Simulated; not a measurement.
# Relaxation of NbO

The calculation used DFT r2SCAN, scalar-relativistic, plane waves, PAW. (500 eV cutoff, 8×8×8 k-mesh, Gaussian smearing of 0.10 eV, no spin polarisation)

What was changed: uniaxial strain along a, with b, c and atoms relaxed: +3.0 %.

A cell with an odd number of electrons and no spin polarisation is a metal by construction and may be lower with spin.

Command:

```bash
dft run input.yaml --threads 1 --pin off --max-ram 2560MiB --backend cpu --events-out ev --progress --plain --runs-dir out
```

Input:

```yaml
crystal:
  lattice:
    - [4.3438676469, 0.0, 0.0]
    - [0.0, 4.1857171258, 0.0]
    - [0.0, 0.0, 4.1857171258]
  atoms:
    - { symbol: Nb, position: [0.5, 0.0, 0.5] }
    - { symbol: Nb, position: [0.5, 0.5, 0.0] }
    - { symbol: Nb, position: [0.0, 0.5, 0.5] }
    - { symbol: O, position: [0.0, 0.5, 0.0] }
    - { symbol: O, position: [0.0, 0.0, 0.5] }
    - { symbol: O, position: [0.5, 0.0, 0.0] }
basis:
  ecutwfc: 500
kpoints:
  mp_grid: { grid: [8, 8, 8] }
hamiltonian:
  xc: r2scan
scf:
  occupations: { method: gaussian, width: 0.1 }
output:
  forces: true
  stress: true
  eigenvalues: true
relax:
  adjacent_minimum: "off"
  f_tol: 0.008
  max_steps: 40
  cell: { stress_tol: 0.015, fix: [a, angles] }
```

F is the free energy. Steps run on the plane waves of an earlier cell, but the last one, and at times one on the way, on a freshly chosen basis, so a repeated geometry can differ a little in energy. The held parts of the cell keep their stress, so P needn't end at zero.

Steps:

```csv
step,F − F(1) (eV),largest force component (eV/Å),V (Å³/atom),P (GPa)
1,0.0000,0.000,12.684,-2.99
2,-0.0019,0.000,12.764,-4.61
3,-0.0020,0.000,12.752,-4.38
4,-0.0023,0.000,12.752,-4.38
```

Relaxed structure:

```cif
data_structure
_symmetry_space_group_name_H-M 'P 1'
_symmetry_Int_Tables_number 1
_cell_length_a 4.3439
_cell_length_b 4.1969
_cell_length_c 4.1969
_cell_angle_alpha 90.000
_cell_angle_beta 90.000
_cell_angle_gamma 90.000
_cell_volume 76.51
loop_
_atom_site_label
_atom_site_type_symbol
_atom_site_fract_x
_atom_site_fract_y
_atom_site_fract_z
_atom_site_occupancy
Nb1 Nb 0.50000 0.00000 0.50000 1
Nb2 Nb 0.50000 0.50000 0.00000 1
Nb3 Nb 0.00000 0.50000 0.50000 1
O1 O 0.00000 0.50000 0.00000 1
O2 O 0.00000 0.00000 0.50000 1
O3 O 0.50000 0.00000 0.00000 1
```

The structure is tetragonal, space group P4/mmm (No. 123). The conventional cell has a = 4.197 Å, b = 4.197 Å, c = 4.344 Å, α = 90.00°, β = 90.00°, γ = 90.00°. Nb (site symmetry mmm) has 4 O at 2.10 to 2.17 Å as nearest neighbours. Nb (site symmetry 4/mmm) has 4 O at 2.10 Å as nearest neighbours. O (site symmetry mmm) has 4 Nb at 2.10 to 2.17 Å as nearest neighbours. O (site symmetry 4/mmm) is surrounded by 4 Nb at 2.10 Å.

The run converged. Time: 38 s on 1 thread of Intel(R) Xeon(R) 6975P-C (Granite Rapids), on a shared host, peak memory 0.65 GiB.